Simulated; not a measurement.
A plane-wave DFT run (scalar-relativistic PAW potentials unless the input names others): input and command.

```yaml
crystal:
  lattice:
    - [3.6822025278, 0.0, 0.0]
    - [-1.8411012639, 3.188880931, 0.0]
    - [0.0, 0.0, 6.3146928]
  atoms:
    - { symbol: Al, position: [0.3333333333, 0.6666666667, 0.000683] }
    - { symbol: Al, position: [0.6666666667, 0.3333333333, 0.500683] }
    - { symbol: As, position: [0.3333333333, 0.6666666667, 0.375317] }
    - { symbol: As, position: [0.6666666667, 0.3333333333, 0.875317] }
basis:
  ecutwfc: 420
kpoints:
  mp_grid: { grid: [8, 8, 3] }
hamiltonian:
  xc: pbesol
scf:
  occupations: { method: gaussian, width: 0.05 }
output:
  forces: true
  eigenvalues: true
  stress: true
```

```bash
dft run input.yaml --threads 1 --pin off --max-ram 2560MiB --backend cpu --events-out ev --progress --plain --runs-dir out
```

Abridged log:
```
Basis set: ecut = 420 eV, 1461 PW (Γ), exchange–correlation on 50×50×90 points (8 copies of the dense FFT grid, shifted against one another)
Bands: 22, of which v1, the nominal top of the filled ones, is band 18 counted from 1 (17 counted from 0)
Symmetry: 12 space group operations
k-points: 20 of 192 (time reversal used)
SCF iter   1: F=—  HF=-10675.741945 eV  |F-HF|=—  |Δ(HF+E_count)|=         —  Δρ=2.19e-3  dr2=4.46e-3  ethr=1.77e-3  ⟨swp⟩=6.3  Hψ=2213  notcnv=0
SCF iter   2: F=—  HF=-10675.740100 eV  |F-HF|=—  |Δ(HF+E_count)|=   1.84e-3  Δρ=1.29e-3  dr2=1.51e-3  ethr=1.24e-5  ⟨swp⟩=2.0  Hψ=837  notcnv=0
SCF iter   3: F=—  HF=-10675.739933 eV  |F-HF|=—  |Δ(HF+E_count)|=   1.67e-4  Δρ=4.18e-4  dr2=1.91e-4  ethr=4.19e-6  ⟨swp⟩=1.6  Hψ=544  notcnv=0
SCF iter   4: F=—  HF=-10675.739926 eV  |F-HF|=—  |Δ(HF+E_count)|=   7.56e-6  Δρ=9.26e-5  dr2=5.34e-6  ethr=5.31e-7  ⟨swp⟩=2.0  Hψ=600  notcnv=0
SCF iter   5: F=—  HF=-10675.739951 eV  |F-HF|=—  |Δ(HF+E_count)|=   2.48e-5  Δρ=1.24e-5  dr2=1.29e-7  ethr=1.48e-8  ⟨swp⟩=3.0  Hψ=862  notcnv=0
SCF iter   6: F=-10675.739951 eV  HF=-10675.739951 eV  |F-HF|=1.38e-8  |Δ(HF+E_count)|=   3.57e-9  Δρ=4.15e-6  dr2=1.42e-8  ethr=2.78e-10  ⟨swp⟩=5.0  Hψ=1920  notcnv=0
SCF 1 converged in 6 iterations: F = -10675.739951 eV  dr2 = 1.42e-8
SCF converged after 6 iterations
Free energy (F): -10675.739951 eV
Harris-Foulkes:  -10675.739951 eV  (|F-HF|=1.38e-8)
Internal energy: -10675.739951 eV  (E = F + TS)
E sigma→0 (E₀):  -10675.739951 eV
Fermi energy:    9.668727 eV
--- Forces (eV/Å), atoms counted from 1 ---
  atom   1  Al     0.00000000     0.00000000     0.84562287
  atom   2  Al     0.00000000     0.00000000     0.84562287
  atom   3  As     0.00000000     0.00000000    -0.84562769
  atom   4  As     0.00000000     0.00000000    -0.84562769
--- Stress (GPa, compression-positive) ---
       27.355711       0.000000       0.000000
        0.000000      27.355711       0.000000
        0.000000       0.000000      15.924361
  P = ⅓ Tr σ = 23.5453 GPa (235.453 kbar)
```

Apart from outputs and empty bands, the input differs from a reference run on usual settings in kpoints.mp_grid.grid: [12, 12, 4] → [8, 8, 3]. The reference, at the same geometry (not necessarily relaxed), gave pressure 23.52 GPa, largest force 0.844 eV/Å, gap on the mesh 1.40 eV. This run converged in 6 SCF iterations (reference: 6) with an energy at zero smearing 2.47 meV/atom above the reference's, pressure 23.55 GPa, largest force 0.846 eV/Å, gap on the mesh 1.51 eV. Its k mesh is looser than usual, and the result moved.

Time: 2.5 s on 1 thread of Intel(R) Xeon(R) Platinum 8375C CPU @ 2.90GHz (Ice Lake) (shared host), peak memory 0.4 GiB.